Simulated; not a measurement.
# Mo2SeS3: the cost of one run

Program: an electronic-structure code. Level of theory: reference: DFT, HSE06, plane waves, PAW. These are calculated values, not measurements.

2 further runs of the same task are left out: 2 that didn't finish.

## 1. The starting structure

The structure is trigonal, space group P3m1 (No. 156). Conventional cell: a = 3.205 Å, b = 3.205 Å, c = 12.596 Å, α = 90.00°, β = 90.00°, γ = 120.00°. Mo (site symmetry 3m) is surrounded by 6 S at 2.41 Å. Mo (site symmetry 3m) has 3 S at 2.40 Å and 3 Se at 2.52 Å as nearest neighbours. Around Se (site symmetry 3m) lie 3 Mo at 2.52 Å. S (site symmetry 3m) is surrounded by 3 Mo at 2.41 Å. S (site symmetry 3m) is surrounded by 3 Mo at 2.40 Å.

As a file:

```cif
data_structure
_symmetry_space_group_name_H-M 'P3m1'
_symmetry_Int_Tables_number 156
_cell_length_a 3.2048
_cell_length_b 3.2048
_cell_length_c 12.5961
_cell_angle_alpha 90.000
_cell_angle_beta 90.000
_cell_angle_gamma 120.000
_cell_volume 112.04
loop_
_atom_site_label
_atom_site_type_symbol
_atom_site_symmetry_multiplicity
_atom_site_Wyckoff_symbol
_atom_site_fract_x
_atom_site_fract_y
_atom_site_fract_z
_atom_site_occupancy
Mo1 Mo 1 b 0.33333 0.66667 0.74725 1
Mo2 Mo 1 a 0.00000 0.00000 0.25732 1
Se1 Se 1 b 0.33333 0.66667 0.12206 1
S1 S 1 a 0.00000 0.00000 0.86992 1
S2 S 1 a 0.00000 0.00000 0.62447 1
S3 S 1 b 0.33333 0.66667 0.37899 1
```

## 2. Reference

input.yaml

```yaml
crystal:
  lattice:
    - [3.2048248834, 0.0, 0.0]
    - [-1.6024124417, 2.7754597637, 0.0]
    - [0.0, 0.0, 12.5960886311]
  atoms:
    - { symbol: Mo, position: [0.3333333333, 0.6666666667, 0.7472532725] }
    - { symbol: Mo, position: [0.0, 0.0, 0.2573177086] }
    - { symbol: Se, position: [0.3333333333, 0.6666666667, 0.1220575194] }
    - { symbol: S, position: [0.0, 0.0, 0.8699169086] }
    - { symbol: S, position: [0.0, 0.0, 0.6244685158] }
    - { symbol: S, position: [0.3333333333, 0.6666666667, 0.3789860652] }
kpoints:
  mp_grid: { grid: [6, 6, 2] }
hamiltonian:
  xc: hse06
scf:
  occupations: { method: fixed }
  n_extra_bands: 5
output:
  forces: true
  stress: true
  eigenvalues: true
```

The run is started by

```sh
dft run input.yaml --threads 4 --pin off --max-ram 4608MiB --backend cpu --events-out ev --progress --plain --runs-dir out
```

What time and memory should one allow on 4 threads of Arm Neoverse V1, shared host?

About 53 s, with a peak of 2.1 GiB.
